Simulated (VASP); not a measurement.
# VASP inputs for InGaN2 (database structure)

INCAR

```
LREAL = .FALSE.
ENCUT = 520
LWAVE = .FALSE.
NBANDS = 26
LCHARG = .TRUE.
EDIFF = 1E-7
ISMEAR = -1
GGA = PE
PREC = Accurate
IBRION = -1
LELF = .TRUE.
NSW = 0
NELM = 120
ISIF = 2
SIGMA = 0.02
LASPH = .TRUE.
```

KPOINTS

```
KPOINTS created by Atomic Simulation Environment
0
Gamma
12 12 6
0 0 0
```

KPOINTS_OPT

```
special points
6
Reciprocal
0.0000000000 0.0000000000 0.0000000000 1
0.5000000000 0.0000000000 0.0000000000 1
0.3333333333 0.3333333333 0.0000000000 1
0.0000000000 0.0000000000 0.5000000000 1
0.5000000000 0.0000000000 0.5000000000 1
0.3333333333 0.3333333333 0.5000000000 1
```

POSCAR

```
In Ga N
 1.0000000000000000
     3.3593852028891162   -0.0000000000000000   -0.0000000000000000
    -1.6796926014445581    2.9093129267995153   -0.0000000000000000
    -0.0000000000000000   -0.0000000000000000    5.5048224323182344
 In  Ga  N
   1   1   2
Cartesian
 -0.0000000000000001 -0.0000000000000000  5.4917932658779645
  1.6796926014445579  0.9697709755998384  2.7275250925860894
  1.6796926014445579  0.9697709755998384  0.8048093318661529
 -0.0000000000000001 -0.0000000000000000  3.3154767691319127
```

VASP ran with the recommended PBE PAW datasets (36 valence electrons in the cell).

Q: What does this run give?

A: gap between bands v and c 0.34 eV; least direct gap 0.34 eV; pressure 5.0 GPa; largest force 0.09 eV/Å.

Band v is the last that the valence electrons fill when counted band by band, and c is the next. Levels in eV from the top of v:

```json
{"point": "Γ", "v−1": "0.00", "v": "0.00", "c": "0.34", "c+1": "3.32"}
{"point": "M", "v−1": "-2.14", "v": "-0.90", "c": "4.02", "c+1": "4.95"}
{"point": "K", "v−1": "-2.70", "v": "-2.38", "c": "4.65", "c+1": "6.23"}
{"point": "A", "v−1": "-0.26", "v": "-0.26", "c": "2.59", "c+1": "3.22"}
{"point": "L", "v−1": "-1.63", "v": "-1.49", "c": "3.33", "c+1": "3.82"}
{"point": "H", "v−1": "-1.80", "v": "-1.26", "c": "5.34", "c+1": "5.45"}
```

Timing: the PBE single point behind this (4 atoms in its input) needed 2.5 min (wall time) on one MPI rank of Intel Xeon Platinum 8488C. The command was `mpirun -np 1 vasp_std`. The host was shared, so the time is rough.
